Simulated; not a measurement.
**YTe16Pb15: frames of a relaxation, Y_Pb, charge +0, atoms relaxed at the host's cell**

All numbers are calculated (PBEsol, collinear spin, no spin-orbit coupling; PAW set soft_2, 420 eV, k-mesh 2×2×2 shifted by half a step), not measured.

Positions in Å and forces in eV/Å; free energies count from the last frame.

```
32
Lattice="-6.446 -6.446 -6.446 -6.446 6.446 6.446 6.446 6.446 -6.446" Properties=species:S:1:pos:R:3:forces:R:3 pbc="T T T" step=1 dE=0.205eV
Te   -3.223    6.446    3.223   -0.596    0.000    0.000
Te   -6.446    3.223   -3.223    0.000    0.000    0.000
Te   -3.223    6.446   -3.223    0.000    0.000    0.000
Te    3.223    6.446   -3.223    0.000    0.000    0.000
Te   -6.446   -6.446   -6.446    0.000    0.000   -0.596
Te   -3.223   -3.223   -6.446    0.000    0.000    0.000
Te    0.000    0.000   -6.446    0.000    0.000    0.596
Te    3.223    3.223   -6.446    0.000    0.000    0.000
Te   -6.446    3.223    3.223    0.000    0.596    0.000
Te    0.000    6.446    0.000    0.000    0.000    0.000
Te   -3.223    3.223   -6.446    0.000    0.000    0.000
Te   -6.446   -3.223   -3.223    0.000    0.000    0.000
Te   -3.223    0.000   -3.223    0.596    0.000    0.000
Te    0.000    3.223   -3.223    0.000   -0.596    0.000
Te   -6.446    0.000    0.000    0.000    0.000    0.000
Te   -3.223    3.223    0.000    0.000    0.000    0.000
Y     0.000    0.000   -3.223    0.000    0.000    0.000
Pb    3.223    3.223   -3.223    0.067    0.067    0.000
Pb    0.000    0.000   -9.668    0.000    0.000    0.000
Pb    0.000    6.446   -3.223    0.000    0.000    0.000
Pb   -3.223    0.000    0.000   -0.067    0.000    0.067
Pb    0.000    3.223    0.000    0.000    0.067    0.067
Pb   -3.223    0.000   -6.446   -0.067    0.000   -0.067
Pb    0.000    3.223   -6.446    0.000    0.067   -0.067
Pb   -3.223   -3.223   -3.223   -0.067   -0.067    0.000
Pb   -3.223    6.446    0.000    0.067    0.000   -0.067
Pb    0.000    9.668    0.000    0.000   -0.067    0.067
Pb   -3.223    3.223    3.223    0.067   -0.067    0.000
Pb   -6.446    0.000   -3.223    0.000    0.000    0.000
Pb   -3.223    3.223   -3.223   -0.067    0.067    0.000
Pb   -9.668    0.000    0.000    0.067    0.000    0.067
Pb   -6.446    3.223    0.000    0.000   -0.067   -0.067
```

```
32
Lattice="-6.446 -6.446 -6.446 -6.446 6.446 6.446 6.446 6.446 -6.446" Properties=species:S:1:pos:R:3:forces:R:3 pbc="T T T" step=2 dE=0.130eV
Te   -3.416    6.446    3.223    0.504    0.000    0.000
Te   -6.446    3.223   -3.223    0.000    0.000    0.000
Te   -3.223    6.446   -3.223    0.000    0.000    0.000
Te    3.223    6.446   -3.223    0.000    0.000    0.000
Te   -6.446   -6.446   -6.639    0.000    0.000    0.504
Te   -3.223   -3.223   -6.446    0.000    0.000    0.000
Te    0.000    0.000   -6.252    0.000    0.000   -0.504
Te    3.223    3.223   -6.446    0.000    0.000    0.000
Te   -6.446    3.416    3.223    0.000   -0.504    0.000
Te    0.000    6.446    0.000    0.000    0.000    0.000
Te   -3.223    3.223   -6.446    0.000    0.000    0.000
Te   -6.446   -3.223   -3.223    0.000    0.000    0.000
Te   -3.030    0.000   -3.223   -0.504    0.000    0.000
Te    0.000    3.030   -3.223    0.000    0.504    0.000
Te   -6.446    0.000    0.000    0.000    0.000    0.000
Te   -3.223    3.223    0.000    0.000    0.000    0.000
Y     0.000    0.000   -3.223    0.000    0.000    0.000
Pb    3.237    3.237   -3.223   -0.074   -0.074    0.000
Pb    0.000    0.000   -9.668    0.000    0.000    0.000
Pb    0.000    6.446   -3.223    0.000    0.000    0.000
Pb   -3.237    0.000    0.014    0.074    0.000   -0.074
Pb    0.000    3.237    0.014    0.000   -0.074   -0.074
Pb   -3.237    0.000   -6.460    0.074    0.000    0.074
Pb    0.000    3.237   -6.460    0.000   -0.074    0.074
Pb   -3.237   -3.237   -3.223    0.074    0.074    0.000
Pb   -3.208    6.446   -0.014   -0.074    0.000    0.074
Pb    0.000    9.654    0.014    0.000    0.074   -0.074
Pb   -3.208    3.208    3.223   -0.074    0.074    0.000
Pb   -6.446    0.000   -3.223    0.000    0.000    0.000
Pb   -3.237    3.237   -3.223    0.074   -0.074    0.000
Pb   -9.654    0.000    0.014   -0.074    0.000   -0.074
Pb   -6.446    3.208   -0.014    0.000    0.074    0.074
```

```
32
Lattice="-6.446 -6.446 -6.446 -6.446 6.446 6.446 6.446 6.446 -6.446" Properties=species:S:1:pos:R:3:forces:R:3 pbc="T T T" step=4 dE=0.000eV
Te   -3.332    6.446    3.223   -0.003    0.000    0.000
Te   -6.446    3.223   -3.223    0.000    0.000    0.000
Te   -3.223    6.446   -3.223    0.000    0.000    0.000
Te    3.223    6.446   -3.223    0.000    0.000    0.000
Te   -6.446   -6.446   -6.555    0.000    0.000   -0.003
Te   -3.223   -3.223   -6.446    0.000    0.000    0.000
Te    0.000    0.000   -6.336    0.000    0.000    0.003
Te    3.223    3.223   -6.446    0.000    0.000    0.000
Te   -6.446    3.332    3.223    0.000    0.003    0.000
Te    0.000    6.446    0.000    0.000    0.000    0.000
Te   -3.223    3.223   -6.446    0.000    0.000    0.000
Te   -6.446   -3.223   -3.223    0.000    0.000    0.000
Te   -3.113    0.000   -3.223    0.003    0.000    0.000
Te    0.000    3.113   -3.223    0.000   -0.003    0.000
Te   -6.446    0.000    0.000    0.000    0.000    0.000
Te   -3.223    3.223    0.000    0.000    0.000    0.000
Y     0.000    0.000   -3.223    0.000    0.000    0.000
Pb    3.230    3.230   -3.223   -0.004   -0.004    0.000
Pb    0.000    0.000   -9.668    0.000    0.000    0.000
Pb    0.000    6.446   -3.223    0.000    0.000    0.000
Pb   -3.230    0.000    0.007    0.004    0.000   -0.004
Pb    0.000    3.230    0.007    0.000   -0.004   -0.004
Pb   -3.230    0.000   -6.452    0.004    0.000    0.004
Pb    0.000    3.230   -6.452    0.000   -0.004    0.004
Pb   -3.230   -3.230   -3.223    0.004    0.004    0.000
Pb   -3.216    6.446   -0.007   -0.004    0.000    0.004
Pb    0.000    9.661    0.007    0.000    0.004   -0.004
Pb   -3.216    3.216    3.223   -0.004    0.004    0.000
Pb   -6.446    0.000   -3.223    0.000    0.000    0.000
Pb   -3.230    3.230   -3.223    0.004   -0.004    0.000
Pb   -9.661    0.000    0.007   -0.004    0.000   -0.004
Pb   -6.446    3.216   -0.007    0.000    0.004    0.004
```

Caveats: a carrier lies in a band of the host or at its edge, so the energy may hold band filling; a moment set at the start was lost; the odd electron ends without a moment, so a state with one unpaired electron may lie lower.

Cost: 5 timed runs behind this took 0.96 to 64 s of wall time each (median 5.7 s), on 8 threads of Intel Xeon Platinum 8581C (Emerald Rapids). Among them: PBEsol cell relaxation (2 atoms), 1.2 s; PBEsol single point (32 atoms), 5.7 s; PBEsol phonon run, 8.9 s; PBEsol relaxation (32 atoms), 64 s. Launch command: `dft run input.yaml --threads 8 --pin off --max-ram 16384MiB --backend cpu --events-out ev --progress --plain --runs-dir out`. The times give a sense of scale, and aren't a controlled comparison. The machines were shared, and the program was a development build.
